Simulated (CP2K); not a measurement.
The system is TaN.

```
Ta N
1.0
     3.05000    0.00000    0.00000
    -1.52500    2.64138    0.00000
     0.00000    0.00000    4.94000
Ta N
2 2
Direct
  0.33333 0.66667 0.00000
  0.66667 0.33333 0.50000
  0.33333 0.66667 0.38500
  0.66667 0.33333 0.88500
```

```yaml
Program: CP2K 2026.2
Task: single point
Functional: PBE
Potentials_or_basis: POTENTIAL_UZH Ta GTH-PBE-q13, N GTH-PBE-q5; TZVP-MOLOPT-PBE-GTH basis
Density_cutoff: 6123 eV
k_mesh: 10 × 10 × 6
Occupations: fermi-dirac, width 0.05 eV
Spin: no spin polarisation
```

On this cell: pressure 128.0 GPa; largest force 2.317 eV/Å; band gap on the k mesh none (metal or under the smearing width).

The same run follows on a disturbed copy (atoms moved at random, drawn with an rms of 0.05 Å):

```
Ta N
1.0
     3.05000    0.00000    0.00000
    -1.52500    2.64138    0.00000
     0.00000    0.00000    4.94000
Ta N
2 2
Direct
  0.33436 0.66716 0.00517
  0.65339 0.32095 0.48991
  0.31934 0.65139 0.38280
  0.67474 0.32995 0.88397
```

Problem. What changes?

Solution. The energy (extrapolated to zero smearing) moves by +19.3 meV/atom; pressure 128.8 GPa; largest force 3.452 eV/Å; band gap on the k mesh none (metal or under the smearing width).

Forces in eV/Å, atoms in the order of the input:
```
Ta   0.719 -0.378  1.168
Ta   0.157 -0.119  3.278
N   -0.104  0.204 -1.078
N   -0.762  0.286 -3.355
```

Stress tensor (GPa, compression positive):
```
136.76   3.08   2.08
  3.08 138.08  -1.24
  2.08  -1.24 111.60
```

Caveats: the basis of atomic orbitals isn't converged, which shifts pressures, moduli and gaps; the pressure on the cell as given is tens of GPa (some runs); forces of over 1 eV/Å show positions far from the minimum, so gaps and moduli don't describe the material at rest (some runs); the cell as given lies far from equilibrium (some runs).

Of two timed runs behind this (PBE single point; inputs of 4 atoms), the shorter took 2.5 min of wall time and the longer 3.6 min, on one thread of Arm Neoverse V2. Launch command: `OMP_NUM_THREADS=1 cp2k.psmp -i tan_scf.inp -o tan_scf.out`. The hosts were shared with other jobs.
